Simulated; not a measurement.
# Structures of Zr$_{3}$Si: which is lowest?

Plane-wave DFT with scalar-relativistic PAW potentials, cutoff 420 eV, Γ-centred meshes chosen by cell and gap, Gaussian smearing with energies taken to zero width. Every cell was relaxed (cell and atoms) in a run of its own, within the symmetry of its start. Functional: PBE.

Relaxed structures (starts from databases or built by putting these elements on another compound's sites):
A. I4/mmm, 4 atoms in the computed cell, a = 4.189 Å, c = 9.245 Å; sites (symmetry × multiplicity) Zr -4m2 × 4 + 4/mmm × 2, Si 4/mmm × 2; start: built
B. Pm-3m, 4 atoms in the computed cell, a = 4.308 Å; sites (symmetry × multiplicity) Zr 4/mm.m × 3, Si m-3m × 1; start: built
C. P6_3/mmc, 8 atoms in the computed cell, a = 6.096 Å, c = 4.964 Å; sites (symmetry × multiplicity) Zr mm2 × 6, Si -6m2 × 2; start: database
D. R-3c, 8 atoms in the computed cell, a = 6.109 Å, c = 17.402 Å; sites (symmetry × multiplicity) Zr .2 × 18, Si -3. × 6; start: built

Rank them by energy. Could pressure change the order?

```csv
structure,group,E − E(lowest) (meV/atom),V (Å³/atom),gap on mesh (eV)
B,Pm-3m,0.0,19.99,0.00
C,P6_3/mmc,4.0,19.97,0.00
A,I4/mmm,49,20.28,0.00
D,R-3c,309,23.44,0.00
```

B and C are level within the 5 meV/atom that separate runs leave open. The two lowest differ in volume by under 3 %, too little for a first-order estimate of what pressure does to that pair (other pairs aren't weighed here). Other structures may lie lower than all of these, and vibrations aren't counted.

Run times: 4 timed runs behind this (PBE cell relaxation; inputs of 4 to 8 atoms) needed 28 s to 3.1 min of wall time each, on 1 to 2 threads of various Intel Xeon processors. Launch command of the longest: `dft run input.yaml --threads 1 --pin off --max-ram 2560MiB --backend cpu --events-out ev --progress --plain --runs-dir out`. The hosts were shared, and the program was a development build.
